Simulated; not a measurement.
All cells below were computed with PBEsol (plane-wave PAW, no spin polarisation, atoms fixed as given).

Task: Rank them by the largest positive Bader charge, smallest first.
A.
LaBi (420 eV, 9×9×9 mesh on the cell that ran, as a rule the primitive one, fermi-dirac 0.1 eV)
```cif
data_structure
_symmetry_space_group_name_H-M 'Fm-3m'
_symmetry_Int_Tables_number 225
_cell_length_a 6.5503
_cell_length_b 6.5503
_cell_length_c 6.5503
_cell_angle_alpha 90.000
_cell_angle_beta 90.000
_cell_angle_gamma 90.000
_cell_volume 281.06
loop_
_atom_site_label
_atom_site_type_symbol
_atom_site_symmetry_multiplicity
_atom_site_Wyckoff_symbol
_atom_site_fract_x
_atom_site_fract_y
_atom_site_fract_z
_atom_site_occupancy
La1 La 4 a 0.00000 0.00000 0.00000 1
Bi1 Bi 4 b 0.50000 0.00000 0.00000 1
```
B.
La (420 eV, 5×5×3 mesh on the cell that ran, as a rule the primitive one, methfessel-paxton 0.2362 eV)
```cif
data_structure
_symmetry_space_group_name_H-M 'P 1'
_symmetry_Int_Tables_number 1
_cell_length_a 3.8365
_cell_length_b 3.8159
_cell_length_c 6.3912
_cell_angle_alpha 90.796
_cell_angle_beta 91.390
_cell_angle_gamma 61.637
_cell_volume 82.31
loop_
_atom_site_label
_atom_site_type_symbol
_atom_site_fract_x
_atom_site_fract_y
_atom_site_fract_z
_atom_site_occupancy
La1 La 0.33546 0.30923 0.23983 1
La2 La 0.67582 0.67854 0.74377 1
```
C.
Cs2TeH2 (420 eV, 5×5×5 mesh on the cell that ran, as a rule the primitive one, cold 0.0308 eV)
Space group Ibam (No. 72). a = 7.356 Å, b = 13.942 Å, c = 6.614 Å, α = 90.00°, β = 90.00°, γ = 90.00°
| atom | site | symmetry | x | y | z |
| --- | --- | --- | --- | --- | --- |
| Cs | 8j | ..m | 0.1600 | 0.1471 | 0.5000 |
| Te | 4b | 222 | 0.5000 | 0.0000 | 0.2500 |
| H | 8j | ..m | 0.1748 | 0.4018 | 0.5000 |

Result: B (+0.00 e), C (+0.66 e), A (+1.39 e).

Origins: Cs2TeH2, a known structure type with other elements, at an estimated volume; LaBi, a database entry at a rescaled volume; La, a known structure type with other elements, at an estimated volume. Caveats for one or more cells: many states at the Fermi level without spin polarisation, so a magnetic state may lie lower; the k mesh is coarse if the cell is a metal; wide smearing.

Cost: 3 timed runs behind this (inputs of 2 to 10 atoms) needed 9 s to 1.8 min of wall time each, on one thread (processor not recorded). The program was a development build.
